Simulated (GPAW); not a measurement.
A run of GPAW 26.7.0 is set up as follows.

The input run.py:

```python
from ase import Atoms
from ase.filters import FrechetCellFilter
from ase.io import write
from ase.optimize import BFGS
from gpaw import GPAW, PW

atoms = Atoms(['Te'],
              cell=[[2.3059043427, 1.331314493, 1.6909537039],
                    [-2.3059043427, 1.331314493, 1.6909537039],
                    [0.0, -2.662628986, 1.6909537039]],
              scaled_positions=[[0.5, 0.5, 0.5]],
              pbc=True)

calc = GPAW(mode=PW(600),
            xc='RPBE',
            kpts={'size': (9, 9, 9), 'gamma': True},
            occupations={'name': 'fermi-dirac', 'width': 0.05},
            nbands=9,
            convergence={'density': 1e-05, 'forces': 0.0001},
            maxiter=150,
            txt='gpaw.txt')
atoms.calc = calc
opt = BFGS(FrechetCellFilter(atoms), trajectory='relax.traj', logfile='-')
done = opt.run(fmax=0.02, steps=60)
calc.write('gs.gpw')
write('result.traj', atoms)
print('Converged:', done)
print('Cell:', atoms.cell.cellpar().round(4))
print('Volume:', round(atoms.get_volume(), 4))
print(atoms.get_scaled_positions().round(5))
```

Potentials or basis: the program's PAW data sets (release 1.2.1) made for this functional, pw.

Launch:

```bash
$ OMP_NUM_THREADS=1 python run.py
```

**Question.** Predict the space group after relaxing (to 0.05 Å).

**Answer.** R-3m (No. 166).

**Question.** What does it give for the relaxed cell?

**Answer.** a = 3.226 Å, b = 3.226 Å, c = 3.226 Å, α = 91.07°, β = 91.07°, γ = 91.07°.

Final structure:
```yaml
crystal:
  lattice:
    - [2.30203, 1.32908, 1.82727]
    - [-2.30203, 1.32908, 1.82727]
    - [0.00000, -2.65816, 1.82727]
  atoms:
    - { symbol: Te, position: [0.50000, 0.50000, 0.50000] }
```

Caveat: the real-space grid changes only in steps as the cell moves. Spin-orbit coupling is left out, which matters for the levels of Te.

Run time: the RPBE cell relaxation behind this took 74 s of wall time on one thread of Arm Neoverse V2. The host was shared with other jobs, which can slow a run.
